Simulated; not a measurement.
**One run on MnAu (Pm-3m): parallel moments**

Computed with DFT, PBE, all-electron PAW with datasets made for the crystal, scalar-relativistic.

Command: `dft run input.yaml --threads 2 --pin off --max-ram 6144MiB --backend cpu --events-out ev --progress --plain --runs-dir out`

```yaml
crystal:
  lattice:
    - [3.20775807, 0.0, 0.0]
    - [0.0, 3.20775807, 0.0]
    - [0.0, 0.0, 6.41551614]
  atoms:
    - { symbol: Mn, position: [0.5, 0.5, 0.25], spin: 4.0 }
    - { symbol: Mn, position: [0.5, 0.5, 0.75], spin: 4.0 }
    - { symbol: Au, position: [0.0, 0.0, 0.0] }
    - { symbol: Au, position: [0.0, 0.0, 0.5] }
magnetization:
  spin_polarized: true
kpoints:
  mp_grid: { grid: [8, 8, 4] }
scf:
  occupations: { method: fermi_dirac, width: 0.03 }
  lower_state_search: "off"
hamiltonian:
  xc: pbe
  pseudopotentials: { kind: all_electron, datasets: crystal }
output:
  forces: true
  stress: true
  eigenvalues: true
```

Log:

```
hamiltonian.pseudopotentials.datasets: crystal makes datasets for this crystal and solves the spheres of its atoms anew in each pass: cutoff 260.0 eV, the density's 1040.0 eV; for an error of 0.50 meV an atom under PBE, 2.0 meV for the cell; an energy difference from a run of another recipe may be off by several times the error for the cell, under r2SCAN by more, where some 0.1 meV an atom stays a …
Engine: dft
Pseudopotentials: kind: all_electron
Pseudopotential: Mn, paw, valence charge 15, recommended cutoff 260 eV (normal), crystal/all_electron/pbe/scalar/gaussian/Mn, Koelling and Harmon's equation, gaussian nucleus
Pseudopotential: Au, paw, valence charge 19, recommended cutoff 260 eV (normal), crystal/all_electron/pbe/scalar/gaussian/Au, Koelling and Harmon's equation, gaussian nucleus
Functional definition: PBE
  parameter kappa = 0.804
  parameter beta = 0.06672455060314922
  exchange = pbe_x(kappa = kappa, mu = beta*pi^2/3)
  correlation = pbe_c(beta = beta)
Crystal: 4 atoms, lattice volume = 66.014 Å³
Basis set: ecut = 260 eV, 625 PW (Γ), exchange–correlation on 36×36×72 points (8 copies of the dense FFT grid, shifted against one another)
Bands: 46, of which v1, the nominal top of the filled ones, is band 34 counted from 1 (33 counted from 0)
Symmetry: 32 space group operations
Space group: Pm-3m (ITA 221), of the structure as read, at distance tolerance 4.0e-5 Å
Magnetic group: BNS 221.92 (UNI 1594), of the structure as read, at distance tolerance 4.0e-5 Å
k-points: 45 of 256
Non-local potential: Mn, projectors of the file, l = 0: 3, l = 1: 2, l = 2: 2
Non-local potential: Au, projectors of the file, l = 0: 3, l = 1: 2, l = 2: 2
PAW form: soft (Blöchl's): semilocal exchange-correlation on the pseudo side does not see the compensation charge
PAW one-centre angular grid: Mn, 590 points (default); XC on its mesh's 1939 points in the sphere
PAW one-centre angular grid: Au, 590 points (default); XC on its mesh's 1815 points in the sphere
Initial density: superposition of atomic densities (chi_scale 0.1, normalization cell, long waves kept (reshape's long-wave potential 0.00 eV rms))
Starting moments: Σ|m| = 8 μB on 2 of 4 sites
Initial wavefunctions: pseudopotential atomic-orbital guess
Functional: x = pbe(κ = 0.804, μ = 0.2195149727645171), c = pbe(β = 0.06672455060314922)
iter 1 solved again at ethr=1.00e-1 eV; its pass at ethr=1.00e-1 eV (dr2=1.52e2 eV) is discarded
SCF iter   1: F=—  HF=-1097517.803650 eV  |F-HF|=—  |Δ(HF+E_count)|=         —  Δρ=2.56e-1 (↑1.32e-1 ↓2.56e-1)  dr2=1.52e2  dr2_m=3.63e0  M=6.237 μB ∫|m|=6.255 μB  β_m=0.30  ethr=1.00e-1  ⟨swp⟩=2.0  Hψ=19382  notcnv=0
preconditioner: auto → Kerker (q_TF=auto, 2.742 Å⁻¹)  [metal: Δε(μ)=0.014 eV  Ē_g=7.994 eV  σ=0.030 eV  W_gap=0.11  n_scr=16 (ndim 8)  ℏωp=27.4 eV  f_vac=0.000  D(μ)=7.41/eV (n_scr^D=116)]
spin=Collinear: Kerker preconditioning applied to the charge; magnetization (m = ρ↑ − ρ↓) channel mixes plain (no charge-response kernel on spin).
SCF iter   2: F=—  HF=-1097508.158289 eV  |F-HF|=—  |Δ(HF+E_count)|=    9.65e0  Δρ=6.37e-2 (↑6.37e-2 ↓6.15e-2)  dr2=9.62e0  dr2_m=7.39e-2  M=7.488 μB ∫|m|=7.592 μB  β_m=1.00  ethr=1.00e-1  ⟨swp⟩=3.0  Hψ=8624  notcnv=0  defer=1
SCF iter   3: F=—  HF=-1097505.521371 eV  |F-HF|=—  |Δ(HF+E_count)|=    2.64e0  Δρ=3.85e-2 (↑3.29e-2 ↓3.85e-2)  dr2=4.18e0  dr2_m=1.21e-1  M=7.694 μB ∫|m|=7.930 μB  β_m=1.00  ethr=1.42e-2  ⟨swp⟩=3.1  Hψ=9752  notcnv=0
iter 4 solved again at ethr=4.71e-4 eV; its pass at ethr=6.15e-3 eV (dr2=3.20e-1 eV) is discarded
SCF iter   4: F=—  HF=-1097504.910498 eV  |F-HF|=—  |Δ(HF+E_count)|=   6.11e-1  Δρ=1.41e-2 (↑1.19e-2 ↓1.41e-2)  dr2=3.17e-1  dr2_m=3.95e-2  M=7.800 μB ∫|m|=8.130 μB  β_m=1.00  ethr=4.71e-4  ⟨swp⟩=2.2  Hψ=16433  notcnv=0  defer=9
SCF iter   5: F=—  HF=-1097505.869996 eV  |F-HF|=—  |Δ(HF+E_count)|=   9.59e-1  Δρ=2.57e-2 (↑2.10e-2 ↓2.57e-2)  dr2=1.74e0  dr2_m=6.90e-3  M=7.893 μB ∫|m|=8.267 μB  β_m=1.00  ethr=4.67e-4  ⟨swp⟩=3.5  Hψ=10960  notcnv=0  defer=3
[...]
SCF iter   8: F=—  HF=-1097506.036689 eV  |F-HF|=—  |Δ(HF+E_count)|=   7.61e-2  Δρ=3.87e-3 (↑3.87e-3 ↓1.27e-3)  dr2=1.46e-2  dr2_m=1.69e-3  M=8.109 μB ∫|m|=8.458 μB  β_m=0.56  ethr=8.36e-5  ⟨swp⟩=3.1  Hψ=9416  notcnv=0  defer=4
SCF iter   9: F=—  HF=-1097506.041674 eV  |F-HF|=—  |Δ(HF+E_count)|=   4.98e-3  Δρ=1.03e-3 (↑1.03e-3 ↓8.11e-4)  dr2=2.59e-4  dr2_m=4.06e-4  M=8.103 μB ∫|m|=8.455 μB  β_m=0.56  ethr=2.14e-5  ⟨swp⟩=3.1  Hψ=9034  notcnv=0  defer=3
SCF iter  10: F=—  HF=-1097506.044637 eV  |F-HF|=—  |Δ(HF+E_count)|=   2.96e-3  Δρ=1.20e-3 (↑1.20e-3 ↓6.24e-4)  dr2=1.71e-3  dr2_m=1.74e-4  M=8.103 μB ∫|m|=8.455 μB  β_m=0.78  ethr=3.81e-7  ⟨swp⟩=3.1  Hψ=11588  notcnv=0  defer=1
SCF iter  11: F=—  HF=-1097506.045220 eV  |F-HF|=—  |Δ(HF+E_count)|=   5.83e-4  Δρ=4.06e-4 (↑4.06e-4 ↓4.06e-4)  dr2=4.61e-4  dr2_m=9.33e-6  M=8.105 μB ∫|m|=8.458 μB  β_m=0.82  ethr=3.81e-7  ⟨swp⟩=3.1  Hψ=9278  notcnv=0
SCF iter  12: F=—  HF=-1097506.045099 eV  |F-HF|=—  |Δ(HF+E_count)|=   1.21e-4  Δρ=1.81e-4 (↑1.81e-4 ↓1.39e-4)  dr2=2.89e-5  dr2_m=8.17e-6  M=8.110 μB ∫|m|=8.462 μB  β_m=0.68  ethr=3.81e-7  ⟨swp⟩=3.0  Hψ=9070  notcnv=0
SCF iter  13: F=—  HF=-1097506.045120 eV  |F-HF|=—  |Δ(HF+E_count)|=   2.11e-5  Δρ=1.43e-4 (↑8.57e-5 ↓1.43e-4)  dr2=3.76e-5  dr2_m=1.85e-6  M=8.111 μB ∫|m|=8.462 μB  β_m=0.84  ethr=4.25e-8  ⟨swp⟩=3.0  Hψ=7905  notcnv=0
SCF iter  14: F=—  HF=-1097506.045122 eV  |F-HF|=—  |Δ(HF+E_count)|=   2.29e-6  Δρ=2.88e-5 (↑1.36e-5 ↓2.88e-5)  dr2=1.49e-6  dr2_m=7.30e-8  M=8.111 μB ∫|m|=8.463 μB  β_m=0.92  ethr=4.25e-8  ⟨swp⟩=2.7  Hψ=7365  notcnv=0
SCF iter  15: F=—  HF=-1097506.045123 eV  |F-HF|=—  |Δ(HF+E_count)|=   3.09e-7  Δρ=6.28e-6 (↑5.62e-6 ↓6.28e-6)  dr2=1.06e-7  dr2_m=1.51e-9  M=8.112 μB ∫|m|=8.463 μB  β_m=0.96  ethr=2.19e-9  ⟨swp⟩=3.0  Hψ=7811  notcnv=0
SCF iter  16: F=—  HF=-1097506.045123 eV  |F-HF|=—  |Δ(HF+E_count)|=   3.12e-8  Δρ=2.93e-6 (↑2.93e-6 ↓2.76e-6)  dr2=2.17e-8  dr2_m=1.07e-10  M=8.112 μB ∫|m|=8.463 μB  β_m=0.95  ethr=1.56e-10  ⟨swp⟩=2.8  Hψ=7470  notcnv=0
SCF iter  17: F=-1097506.045129 eV  HF=-1097506.045128 eV  |F-HF|=5.03e-8  |Δ(HF+E_count)|=   5.89e-6  Δρ=5.21e-6 (↑4.91e-6 ↓5.21e-6)  dr2=1.75e-8  dr2_m=2.41e-9  M=8.112 μB ∫|m|=8.463 μB  ethr=3.19e-11  ⟨swp⟩=3.0  Hψ=9894  notcnv=0
SCF 1 converged in 17 iterations: F = -1097506.045125 eV  dr2 = 1.75e-8
  Residual-converged pass: ⟨swp⟩=1.8  Hψ=4475  notcnv=0  max |occ|·‖R‖ = 6.6e-6 eV (tolerance 6.7e-6 eV)  dr2=1.75e-8  dr2_m=2.41e-9  dr2_onsite=3.07e-8  max |Δocc| = 1.1e-10
  greatest PAW one-centre occupation: 1.020 electrons in one spin orbital (limit 2), on the Mn atom at site 1 (counted from 0), in its partial waves of l = 1
SCF converged after 17 iterations
Magnetization: 8.1117 μB (38.0559 up, 29.9441 down)
Absolute magnetization: 8.4630 μB (∫|ρ↑−ρ↓|)
Spin contamination: 0.0555 ħ² per cell (⟨S²⟩ above its minimum at these occupations)
Per-site moments (μB) at R_I (Å): [(3.897042425225707, 1.1459249908484985), (3.897042425225707, 1.1459249908484985), (0.0818181299771544, 1.1459249908484985), (0.0818181299771544, 1.1459249908484985)]
Free energy (F): -1097506.045125 eV
Harris-Foulkes:  -1097506.045125 eV  (|F-HF|=5.03e-8)
Internal energy: -1097506.036103 eV  (E = F + TS)
E sigma→0 (E₀):  -1097506.040614 eV
Entropy (-TS):   -0.009022 eV (-2.255 meV/atom)
Past the cutoff: the bands carry plane waves up to 1.75 times it, of which those up to 1.5 times it add -0.000687 eV an atom, each by itself; the spheres take 0.000360 eV an atom off the energy for waves past 1.75 times it
By the cutoff:   a pressure is off by up to 0.008 GPa (1.2 times the spheres' own share and the shells' term, over an atom's volume, and 0.004 GPa: a bound that held against runs at twice the plane waves)
Past the cutoffs: a stress includes 0.0015 GPa for waves and charges beyond them, in addition to the slope of what the spheres take
In the spheres:  the bands' charges fall short by 2.2e-6 e at most (sound up to 1e-3)
Fermi energy:    19.928787 eV
--- Per-component energies (eV) ---
  E_band       = -794.648694
  E_kinetic    = 600.896542
  E_local      = -5109.846669  (includes V_loc(G=0)·N_el)
  E_nonlocal   = -484.008628
  E_hartree    = 2689.335207
  E_xc         = -209.416303
  E_vxc        = -272.054305  (∫ρ·V_xc dr)
  E_paw        = -1104721.125939  (= ΣΔE_a)
  E_vpaw       = -20152.042148  (= ΣTr[D̂ρ^β])
  E_ewald      = -9515.614746
  E_smearing   = -0.009022  (= −TS)
  E_closure    = 19243.744433  (closes the sum)
  Σ components = -1097506.045125   (vs F -1097506.045125, Δ=0.00e0)
  The terms above E_closure are by the made datasets' own strengths, without shells solved beside the bands.
--- Forces (eV/Å), atoms counted from 1 ---
  atom   1  Mn     0.00000000     0.00000000     0.00000000
  atom   2  Mn     0.00000000     0.00000000     0.00000000
  atom   3  Au     0.00000000     0.00000000     0.00000000
  atom   4  Au     0.00000000     0.00000000     0.00000000
  max |Σ_I F_I| component: 1.18e-30 eV/Å
--- Stress (GPa, compression-positive) ---
        0.583172      -0.000000       0.000000
        0.000000       0.583172       0.000000
        0.000000       0.000000       0.583175
  P = ⅓ Tr σ = 0.5832 GPa (5.832 kbar)
--- Band table (eV; the first three rows and the last of 90) ---
  k-point 0 ↑: bands = ["-86.0918", "-86.0911", "-61.4844", "-61.4829", "-37.5311", "-37.5007", "-37.5007", "-37.5007", "-37.4978", "-37.4978", "-30.2422", "-30.2167", "-30.2167", "-30.2167", "-30.2161", "-30.2161", "10.6606", "13.2120", "13.6348", "13.6348", "14.4837", "14.9425", "15.3209", "15.3209", "15.5744", "15.5744", "15.5744", "16.1476", "16.5210", "17.2410", "17.2410", "17.5191", "17.5191 …
  k-point 1 ↑: bands = ["-86.0917", "-86.0912", "-61.4842", "-61.4831", "-37.5266", "-37.5052", "-37.5003", "-37.5003", "-37.4982", "-37.4982", "-30.2385", "-30.2204", "-30.2166", "-30.2166", "-30.2162", "-30.2162", "10.9304", "12.6742", "13.7297", "13.7806", "14.3136", "14.6432", "15.3579", "15.3579", "15.5371", "15.5371", "15.6404", "16.0371", "16.7138", "17.3820", "17.3820", "17.4032", "17.5639 …
  k-point 2 ↑: bands = ["-86.0914", "-86.0914", "-61.4836", "-61.4836", "-37.5159", "-37.5159", "-37.4993", "-37.4993", "-37.4993", "-37.4993", "-30.2295", "-30.2295", "-30.2164", "-30.2164", "-30.2164", "-30.2164", "11.6833", "11.6833", "13.9883", "13.9883", "14.1642", "14.1642", "15.4474", "15.4474", "15.4474", "15.4474", "15.8185", "15.8185", "17.0927", "17.0927", "17.6690", "17.6690", "17.7598 …
  k-point 44 ↓: bands = ["-86.0048", "-86.0048", "-57.2682", "-57.2682", "-37.4291", "-37.4291", "-37.4291", "-37.4291", "-37.4119", "-37.4119", "-26.1088", "-26.1088", "-26.1088", "-26.1088", "-26.0939", "-26.0939", "13.9050", "13.9050", "14.6474", "14.6474", "14.6474", "14.6474", "15.1464", "15.1464", "16.9418", "16.9418", "18.5535", "18.5535", "18.9253", "18.9253", "18.9253", "18.9253", "21.571 …
```

Site moments (μB): Mn1 3.90, Mn2 3.90, Au3 0.08, Au4 0.08. Cell moment 8.11 μB.

The magnetic group in the log treats spin as a scalar label, without spin–orbit coupling.

The runs typed with the search for lower states off end where their start leads. Spin–orbit coupling is left out although heavy atoms are present. The magnetic state is the one that this cell and start allow. It needn't be the compound's measured order, which may need a larger cell or be absent.

It took 33 s on 2 threads of Arm Neoverse V2, on a shared host, peak memory 1.2 GiB.
